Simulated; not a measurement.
# BaTiO3 (Barioperovskite) (Amm2): notebook, part 2 of 2

## (3) Band structure, PBEsol, spin-orbit coupling, no magnetisation

File input.yaml:

```yaml
crystal:
  lattice:
    - [3.9855, 0.0, 0.0]
    - [0.0, 2.8369, 2.84515]
    - [0.0, -2.8369, 2.84515]
  atoms:
    - { symbol: Ba, position: [0.0, 0.0, 0.0] }
    - { symbol: Ti, position: [0.5, 0.5124, 0.5124] }
    - { symbol: O, position: [0.5, 0.99184, 0.50524] }
    - { symbol: O, position: [0.5, 0.50524, 0.99184] }
    - { symbol: O, position: [0.0, 0.4874, 0.4874] }
hamiltonian:
  xc: pbesol
  pseudopotentials: { kind: paw_fr }
magnetization:
  noncollinear: true
  spin_orbit: true
kpoints:
  mp_grid: { grid: [7, 7, 7] }
  band_path:
    path:
      - [[0.0, 0.0, 0.0], [0.0, 0.4985522663, -0.4985522663], [0.0, 0.0, -0.5], [-0.5, 0.0, -0.5], [-0.5, 0.4985522663, -0.4985522663], [-0.5, 0.0, 0.0], [0.0, 0.0, 0.0], [0.0, -0.5, -0.5], [0.0, -0.4985522663, -0.5014477337], [-0.5, -0.4985522663, -0.5014477337], [-0.5, -0.5, -0.5], [0.0, -0.5, -0.5]]
      - [[-0.5, 0.0, 0.0], [-0.5, -0.5, -0.5]]
    npoints: 14
scf:
  occupations: { method: fermi_dirac, width: 0.05 }
  n_extra_bands: 12
output:
  forces: true
  stress: true
  eigenvalues: true
  fatbands: false
```

Potentials or basis: built-in PAW.

Run with:

```console
$ dft run input.yaml --threads 2 --pin off --max-ram 5632MiB --backend cpu --events-out ev --progress --plain --runs-dir out
```

Output:

```text
Warning: RAYON_NUM_THREADS=2 ignored (pool sized by the plan → 2); use --threads N
scf.n_extra_bands = 12 over 40 filled bands (N_el = 40.0): the run solves 52 bands
Engine: dft, aarch64-unknown-linux-gnu
Pseudopotentials: kind: paw_fr
Pseudopotential: Ba, paw_fr, valence charge 10, recommended cutoff 420 eV (normal), Ba.paw#standard-fr
Pseudopotential: Ti, paw_fr, valence charge 12, recommended cutoff 420 eV (normal), Ti.paw#standard-fr
Pseudopotential: O, paw_fr, valence charge 6, recommended cutoff 420 eV (normal), O.paw#standard-fr
Functional definition: PBEsol
  exchange = pbesol_x
  correlation = pbesol_c
non-collinear run that drives no moment, with spin-orbit: no starting moment large enough to seed its density (crystal.atoms[].spin), no starting occupations that ask for one, no magnetisation constraint and no magnetic field, so the semilocal B_xc is pinned to zero
Crystal: 5 atoms, lattice volume = 64.337 Å³
Basis set: ecut = 420 eV, 1249 PW (Γ), exchange–correlation on 54×54×54 points (8 copies of the dense FFT grid, shifted against one another)
Bands: 52, of which v1, the nominal top of the filled ones, is band 40 counted from 1 (39 counted from 0)
Symmetry: 4 space group operations + 4 with time reversal
Magnetic group: BNS 38.188 (UNI 286), of the structure as read, at distance tolerance 4.0e-5 Å
k-points: 64 of 343 (time reversal used)
Projection manifold: j_resolved (fully-relativistic pseudo-atomic orbitals)
Non-local potential: Ba, projectors of the file, l = 0: 3, l = 1: 4, l = 2: 4, l = 3: 4
Non-local potential: Ti, projectors of the file, l = 0: 3, l = 1: 4, l = 2: 6, l = 3: 2
Non-local potential: O, projectors of the file, l = 0: 2, l = 1: 4, l = 2: 2
PAW form: soft (Blöchl's): semilocal exchange-correlation on the pseudo side does not see the compensation charge
PAW frozen core: Ba, regenerated for the run's functional, and the local potential with it (the file was generated under x = pbe(κ = 0.804, μ = 0.2195149727645171), c = pbe(β = 0.06672455060314922))
PAW frozen core: Ti, regenerated for the run's functional, and the local potential with it (the file was generated under x = pbe(κ = 0.804, μ = 0.2195149727645171), c = pbe(β = 0.06672455060314922))
PAW frozen core: O, regenerated for the run's functional, and the local potential with it (the file was generated under x = pbe(κ = 0.804, μ = 0.2195149727645171), c = pbe(β = 0.06672455060314922))
PAW one-centre angular grid: Ba, 194 points (default); XC on 64 Gauss nodes
PAW one-centre angular grid: Ti, 590 points (default); XC on 96 Gauss nodes
PAW one-centre angular grid: O, 110 points (default); XC on 64 Gauss nodes
Initial density: superposition of atomic densities (chi_scale 0.1, normalization cell, long waves kept (reshape's long-wave potential 0.00 eV rms))
Initial wavefunctions: pseudopotential atomic-orbital guess
Functional: x = pbesol(κ = 0.804, μ = 0.12345679012345678), c = pbesol(β = 0.046)
SCF iter   1: F=—  HF=-10032.690581 eV  |F-HF|=—  |Δ(HF+E_count)|=         —  Δρ=5.70e-2  dr2=2.10e0  dr2_m=0.00e0 (ungated)  ethr=3.10e-3  |M|=0.00e0 ∫|m|=0.00e0 μB  |m|>n=0.0e0 m-floor=0.0e0 τ_xc=0.0e0  β_m=0.30  ⟨swp⟩=8.7  Hψ=17769  notcnv=0  defer=10
preconditioner: auto → Resta (q_TF=auto, 2.521 Å⁻¹)  ε∞=5.6  [insulator: Δε(μ)=2.280 eV  Ē_g=11.803 eV  σ=0.050 eV  W_gap=1.00  n_scr=18 (ndim 8)  ℏωp=25.4 eV  f_vac=0.000  D(μ)=0.00/eV (n_scr^D=0)  ε∞_Penn≈5.6]
spin=Noncollinear: Resta preconditioning applied to the charge; magnetization (m_x, m_y, m_z) channels mix plain (no charge-response kernel on spin).
SCF iter   2: F=—  HF=-10032.377034 eV  |F-HF|=—  |Δ(HF+E_count)|=   3.14e-1  Δρ=3.60e-2  dr2=9.36e-1  dr2_m=0.00e0 (ungated)  ethr=3.10e-3  |M|=0.00e0 ∫|m|=0.00e0 μB  |m|>n=0.0e0 m-floor=0.0e0 τ_xc=0.0e0  β_m=0.57  ⟨swp⟩=2.9  Hψ=4910  notcnv=0  defer=348
SCF iter   3: F=—  HF=-10032.189113 eV  |F-HF|=—  |Δ(HF+E_count)|=   1.88e-1  Δρ=9.93e-3  dr2=6.34e-2  dr2_m=0.00e0 (ungated)  ethr=2.34e-3  |M|=0.00e0 ∫|m|=0.00e0 μB  |m|>n=0.0e0 m-floor=0.0e0 τ_xc=0.0e0  β_m=0.69  ⟨swp⟩=3.0  Hψ=5466  notcnv=0  defer=346
SCF iter   4: F=—  HF=-10032.190082 eV  |F-HF|=—  |Δ(HF+E_count)|=   9.69e-4  Δρ=9.35e-3  dr2=6.15e-2  dr2_m=0.00e0 (ungated)  ethr=1.58e-4  |M|=0.00e0 ∫|m|=0.00e0 μB  |m|>n=0.0e0 m-floor=0.0e0 τ_xc=0.0e0  β_m=0.57  ⟨swp⟩=3.0  Hψ=6535  notcnv=0  defer=348
SCF iter   5: F=—  HF=-10032.180129 eV  |F-HF|=—  |Δ(HF+E_count)|=   9.95e-3  Δρ=1.42e-3  dr2=7.19e-4  dr2_m=0.00e0 (ungated)  ethr=1.54e-4  |M|=0.00e0 ∫|m|=0.00e0 μB  |m|>n=0.0e0 m-floor=0.0e0 τ_xc=0.0e0  β_m=0.79  ⟨swp⟩=2.2  Hψ=4798  notcnv=0  defer=342
SCF iter   6: F=—  HF=-10032.180627 eV  |F-HF|=—  |Δ(HF+E_count)|=   4.98e-4  Δρ=4.33e-4  dr2=1.36e-4  dr2_m=0.00e0 (ungated)  ethr=1.80e-6  |M|=0.00e0 ∫|m|=0.00e0 μB  |m|>n=0.0e0 m-floor=0.0e0 τ_xc=0.0e0  β_m=0.82  ⟨swp⟩=2.2  Hψ=5471  notcnv=0  defer=330
SCF iter   7: F=—  HF=-10032.180625 eV  |F-HF|=—  |Δ(HF+E_count)|=   1.70e-6  Δρ=2.12e-4  dr2=2.35e-5  dr2_m=0.00e0 (ungated)  ethr=3.41e-7  |M|=0.00e0 ∫|m|=0.00e0 μB  |m|>n=0.0e0 m-floor=0.0e0 τ_xc=0.0e0  β_m=0.73  ⟨swp⟩=2.6  Hψ=5506  notcnv=0  defer=330
SCF iter   8: F=—  HF=-10032.180623 eV  |F-HF|=—  |Δ(HF+E_count)|=   1.90e-6  Δρ=8.17e-5  dr2=3.36e-6  dr2_m=0.00e0 (ungated)  ethr=5.87e-8  |M|=0.00e0 ∫|m|=0.00e0 μB  |m|>n=0.0e0 m-floor=0.0e0 τ_xc=0.0e0  β_m=0.71  ⟨swp⟩=2.0  Hψ=4962  notcnv=0  defer=330
SCF iter   9: F=—  HF=-10032.180623 eV  |F-HF|=—  |Δ(HF+E_count)|=   1.46e-7  Δρ=1.91e-5  dr2=1.89e-7  dr2_m=0.00e0 (ungated)  ethr=8.39e-9  |M|=0.00e0 ∫|m|=0.00e0 μB  |m|>n=0.0e0 m-floor=0.0e0 τ_xc=0.0e0  β_m=0.85  ⟨swp⟩=2.0  Hψ=4813  notcnv=0  defer=328
SCF iter  10: F=-10032.180623 eV  HF=-10032.180623 eV  |F-HF|=4.04e-10  |Δ(HF+E_count)|=   7.30e-8  Δρ=3.37e-6  dr2=7.06e-9  dr2_m=0.00e0 (ungated)  ethr=2.50e-10  |M|=0.00e0 ∫|m|=0.00e0 μB  |m|>n=0.0e0 m-floor=0.0e0 τ_xc=0.0e0  ⟨swp⟩=12.4  Hψ=16500  notcnv=0
SCF 1 converged in 10 iterations: F = -10032.180623 eV  dr2 = 7.06e-9
NSCF: frozen V_eff on 170 k-points
SCF converged after 10 iterations
Magnetization: |M| = 0.0000 μB,  M = (+0.0000, +0.0000, +0.0000) μB
Absolute magnetization: 0.0000 μB (∫|m|)
  site 0: m = (+0.0000, +0.0000, +0.0000) μB, |m| = 0.0000 μB  (R = 1.14 Å)
  site 1: m = (+0.0000, +0.0000, +0.0000) μB, |m| = 0.0000 μB  (R = 0.79 Å)
  site 2: m = (+0.0000, +0.0000, +0.0000) μB, |m| = 0.0000 μB  (R = 0.79 Å)
  site 3: m = (+0.0000, +0.0000, +0.0000) μB, |m| = 0.0000 μB  (R = 0.79 Å)
  site 4: m = (+0.0000, +0.0000, +0.0000) μB, |m| = 0.0000 μB  (R = 0.82 Å)
Free energy (F): -10032.180623 eV
Harris-Foulkes:  -10032.180623 eV  (|F-HF|=4.04e-10)
Internal energy: -10032.180623 eV  (E = F + TS)
E sigma→0 (E₀):  -10032.180623 eV
Fermi energy:    11.071064 eV
--- Per-component energies (eV) ---
  E_band       = -146.046958
  E_kinetic    = 966.621932
  E_local      = -2100.209949  (includes V_loc(G=0)·N_el)
  E_nonlocal   = 206.829772
  E_hartree    = 816.438563
  E_xc         = -485.885220
  E_vxc        = -542.562140  (∫ρ·V_xc dr)
  E_paw        = -6621.124221  (= ΣΔE_a)
  E_vpaw       = -309.610022  (= ΣTr[D̂ρ^β])
  E_aug_tail   = 0.007381  (compensation charges beyond the density's cutoff)
  E_ewald      = -2815.256928
  E_core_change = 0.398045  (= ΣΔE_core)
  E_smearing   = -0.000000  (= −TS)
  E_closure    = -0.000000  (closes the sum)
  Σ components = -10032.180623   (vs F -10032.180623, Δ=0.00e0)
--- Forces (eV/Å), atoms counted from 1 ---
  atom   1  Ba    -0.00000000     0.00000000     0.15609227
  atom   2  Ti    -0.00000000     0.00000000     0.20805369
  atom   3  O     -0.00000000    -0.03068336    -0.28535158
  atom   4  O     -0.00000000     0.03068336    -0.28535158
  atom   5  O     -0.00000000     0.00000000     0.20654546
  max |Σ_I F_I| component: 1.17e-5 eV/Å
--- Stress (GPa, compression-positive) ---
       -3.828211       0.000000       0.000000
        0.000000      -3.682091      -0.000000
        0.000000      -0.000000      -4.316358
  P = ⅓ Tr σ = -3.9422 GPa (-39.422 kbar)
--- Band table (eV; the first three rows and the last of 64) ---
  k-point 0: bands = ["-46.1017", "-46.1017", "-22.8905", "-22.8905", "-22.2373", "-22.2373", "-22.2266", "-22.2266", "-14.4586", "-14.4586", "-6.6462", "-6.6462", "-5.9704", "-5.9704", "-5.9552", "-5.9552", "-1.0201", "-1.0201", "0.8823", "0.8823", "0.8980", "0.8980", "7.6788", "7.6788", "7.9097", "7.9097", "7.9124", "7.9124", "8.8724", "8.8724", "8.9284", "8.9284", "8.9831", "8.9831", "9.7576", "9.7576", "9.9053", "9.9053", "9.9753", "9.9753", "11.9752", "11.9752", "12.0402", "12.0402", "12.2026", "12.2026", "14.2219", "14.2219", "14.2670", "14.2670", "15.0980", "15.0980"]
  k-point 1: bands = ["-46.1016", "-46.1016", "-22.8933", "-22.8933", "-22.2427", "-22.2427", "-22.2273", "-22.2272", "-14.4363", "-14.4363", "-6.6618", "-6.6608", "-5.9680", "-5.9669", "-5.9361", "-5.9348", "-0.9808", "-0.9715", "0.9251", "0.9288", "0.9548", "0.9590", "7.4609", "7.4744", "7.7341", "7.7463", "7.8427", "7.8429", "8.6206", "8.6290", "8.7242", "8.7257", "8.8656", "8.8724", "9.4280", "9.4539", "9.6779", "9.6905", "9.8183", "9.8372", "12.0819", "12.0843", "12.3881", "12.3946", "12.4735", "12.4760", "14.2540", "14.2549", "14.7466", "14.7475", "15.4587", "15.4596"]
  k-point 2: bands = ["-46.1012", "-46.1012", "-22.8998", "-22.8997", "-22.2562", "-22.2562", "-22.2271", "-22.2271", "-14.3852", "-14.3851", "-6.7590", "-6.7577", "-5.9427", "-5.9422", "-5.8319", "-5.8317", "-0.8872", "-0.8761", "1.0103", "1.0116", "1.1082", "1.1162", "6.7776", "6.7800", "7.5486", "7.5497", "7.6197", "7.6205", "8.2540", "8.2717", "8.4226", "8.4249", "8.5858", "8.5942", "8.7177", "8.7385", "9.4748", "9.4769", "9.5851", "9.5899", "12.1529", "12.1538", "13.0912", "13.0967", "13.1483", "13.1490", "14.2536", "14.2555", "15.5851", "15.5855", "16.3070", "16.3071"]
  k-point 63: bands = ["-46.0993", "-46.0993", "-22.9309", "-22.9305", "-22.2817", "-22.2815", "-22.2742", "-22.2737", "-14.1980", "-14.1980", "-5.8357", "-5.8309", "-5.7812", "-5.7651", "-5.7351", "-5.7226", "-1.5206", "-1.4897", "0.1280", "0.1625", "0.2149", "0.2437", "5.7556", "5.7561", "6.3960", "6.3967", "6.4311", "6.4320", "7.3644", "7.3787", "7.7751", "7.7942", "7.9039", "7.9074", "9.9260", "9.9300", "9.9681", "9.9724", "10.0272", "10.0302", "14.2268", "14.2331", "14.2750", "14.2771", "14.2874", "14.2902", "16.8563", "16.8858", "17.0142", "17.0275", "17.1557", "17.1972"]
```

Run time: 91 s. Hardware: 2 threads of Arm Neoverse V1, shared host; peak memory 0.84 GiB.

Results:

```
Free energy             : -10032.1806 eV
Pressure                : -3.9 GPa
Largest force           : 0.287 eV/Å
Band gap on the k mesh  : 1.94 eV, indirect (least direct gap 2.00 eV)
Band gap along the path : 1.86 eV, indirect (least direct gap 2.00 eV)
```

Forces on the atoms (eV/Å):
```
Ba   0.000  0.000  0.156
Ti   0.000  0.000  0.208
O    0.000 -0.031 -0.285
O    0.000  0.031 -0.285
O    0.000  0.000  0.207
```

Stress tensor (GPa, compression positive):
```
-3.83  0.00  0.00
 0.00 -3.68  0.00
 0.00  0.00 -4.32
```

Levels at the corners of the path, in eV from the valence-band top:
```tsv
point	band 37	band 38	band 39	band 40	band 41	band 42	band 43	band 44
Γ	-0.21	-0.21	-0.14	-0.14	1.86	1.86	1.93	1.93
X	-0.79	-0.78	-0.10	-0.10	3.59	3.59	3.65	3.65
S	-0.79	-0.79	-0.71	-0.71	2.09	2.09	3.57	3.57
R	-0.78	-0.78	-0.05	-0.05	3.60	3.60	3.63	3.63
A	-0.01	-0.01	0.00	0.00	4.21	4.21	4.26	4.26
Z	-0.80	-0.80	-0.74	-0.74	2.04	2.04	3.55	3.55
Γ	-0.21	-0.21	-0.14	-0.14	1.86	1.86	1.93	1.93
Y	-0.79	-0.79	-0.10	-0.10	3.59	3.59	3.65	3.65
X1	-0.79	-0.78	-0.10	-0.10	3.59	3.59	3.65	3.65
A1	-0.01	-0.01	0.00	0.00	4.21	4.21	4.26	4.26
T	-0.01	-0.01	0.00	0.00	4.21	4.21	4.26	4.26
Y	-0.79	-0.79	-0.10	-0.10	3.59	3.59	3.65	3.65
Z	-0.80	-0.80	-0.74	-0.74	2.04	2.04	3.55	3.55
T	-0.01	-0.01	0.00	0.00	4.21	4.21	4.26	4.26
```

Caveat: the k mesh misses the band edges, so the gap on the mesh is wider than the one along the path; the pressure holds a Pulay correction of +0.6 GPa for the finite cutoff; the PAW data sets come from PBE, with cores solved anew for the run's functional, which leaves a small shift of forces and pressure. A hybrid or GW would open this gap; PBEsol tends to underestimate it.
